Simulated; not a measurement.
WP2: enthalpy against pressure

WP2, C2/m, a = 8.456 Å, b = 3.147 Å, c = 7.450 Å, β = 119.2°. The structure is a COD entry; whether it is the stable form wasn't checked. The program: PBEsol, PAW, 420 eV, Γ-centred 12×12×6 mesh on 6 atoms, Gaussian smearing 0.10 eV; no spin polarisation. Cell and atoms are relaxed at each pressure, and no other structure is tried, so the rows at high pressure may lie past a change of phase. y is the enthalpy over the state at zero pressure; there V0 = 14.420 Å³/atom. The pressures are the targets, met within 0.02 GPa.

| P (GPa) | y (eV/atom) |
| --- | --- |
| -2.0 | -0.1809 |
| 0.0 | 0.0000 |
| 2.0 | 0.1791 |
| 5.0 | ? |
| 10.0 | 0.8797 |
| 20.0 | 1.7243 |
| 40.0 | 3.3309 |

Task: Fit y = c1 P + c2 P² + c3 P³ to the other rows, say what c1 and c2 mean, and predict the missing value.

Result: Least squares on the rows shown. y = 0.089949 P − 0.00020671 P² + 9.9498×10⁻⁷ P³. Since dH/dP = V, c1 is V0: 0.089949 eV/GPa × 160.2 = 14.410 Å³ against 14.420; c2 = −V0/(2B0) gives B0 = 218 GPa, where a Birch–Murnaghan fit to the volumes of the same runs (not shown) gives 204 GPa: a cubic over this range folds the higher terms into c2. At P = 5.0 the fit asked for gives 0.4447 eV/atom. The run gave 0.4447 eV/atom, the same to the digits shown.

The mesh isn't the same in all rows (12×12×6, 14×14×6). Spin–orbit coupling is left out, which can shift energies with elements as heavy as these.

Cost: 7 runs of about 27 core-minutes in all, on Arm Neoverse V1 (shared hosts).